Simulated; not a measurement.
Least gaps of 7 solids at two levels of theory, each on its r2SCAN cell, computed with an electronic-structure code; one solid is withheld. DDH-PBE0 takes one over PBE's ε∞ as its share of exact exchange. Hybrids mostly run on coarser meshes. The set is drawn from solids with one anion, without Pb, Bi, Tl or Hg, whose band edges agree at both levels. The values are computed, spin-unpolarised, and not measurements.

| solid | r2SCAN (eV) | DDH-PBE0 (eV) | edges, r2SCAN |
| --- | --- | --- | --- |
| NaCoO2 (R-3m) | 1.77 | 3.03 | (0.370, 0.370, -0.458) → (0.240, 0.240, -0.495) |
| KTaO3 (Pm-3m) | 2.63 | 3.76 | R → Γ |
| RbNbO3 (Amm2) | 2.81 | 4.08 | T → Γ |
| SrMoO4 (I4_1/a) | 4.16 | 6.26 | Γ |
| KAlMo2O8 (P-3m1) | 4.36 | 6.89 | Γ |
| CaWO4 (I4_1/a) | 4.60 | 6.61 | Γ |

Q: Fit a straight line y = a x + b, with x the r2SCAN gap and y the DDH-PBE0 gap.

A: n = 6, Σx = 20.330, Σy = 30.630, Σx² = 75.421, Σxy = 113.205. Then a = (nΣxy − ΣxΣy)/(nΣx² − (Σx)²) = 1.441 and b = (Σy − aΣx)/n = +0.222 eV. The standard error of a is 0.120, and the residuals are NaCoO2 +0.26, KTaO3 -0.25, RbNbO3 -0.19, SrMoO4 +0.04, KAlMo2O8 +0.39, CaWO4 -0.24 eV.

Q: Ba2CaMoO6 (Fm-3m) has an r2SCAN gap of 2.50 eV. Predict its DDH-PBE0 gap.

A: 1.441 × 2.50 + (0.222) = 3.82 eV; the run gives 3.86 eV. The miss, +0.04 eV, is within the scatter of the fitted rows (largest residual 0.39 eV).

Q: Is the correction a rigid shift, or does it grow with the gap?

A: The slope, 1.441 ± 0.120, differs from one by more than twice its error, so the correction grows with the gap; a rigid shift would be +1.72 eV. The row-by-row corrections run from +1.13 to +2.53 eV.

No spin-orbit coupling is included; it can move band edges with weight on the heavy atoms by tenths of an eV.

Where an edge lies off the special points, it is a point of the mesh or the k point where a search put PBE's edge or least direct gap, reused for the other functionals, whose own edges may lie a little apart.

Coordinates of k points refer to the reciprocal vectors of the primitive cell of the runs.

The meshes of the hybrids are coarse, so their gaps aren't converged to the digits shown.

Time and hardware: 29 of the runs behind this (inputs of 4 to 12 atoms) needed 4.5 s to 9 min of wall time each (median 37 s), on 2 to 4 threads of various AMD EPYC and Arm Neoverse processors, plus one NVIDIA H100 GPU for 2 of the runs. Among them: PBE band structure (5 runs), 4.5 to 20 s each on 2 to 4 threads; r2SCAN single point (5 runs), 7.3 to 37 s each on 2 to 4 threads; PBE relaxation (5 runs), 18 to 99 s each on 2 to 4 threads; r2SCAN relaxation (5 runs), 23 s to 2.1 min each on 2 to 4 threads. This isn't a like-for-like benchmark. The hosts were shared, and the program was a development build.
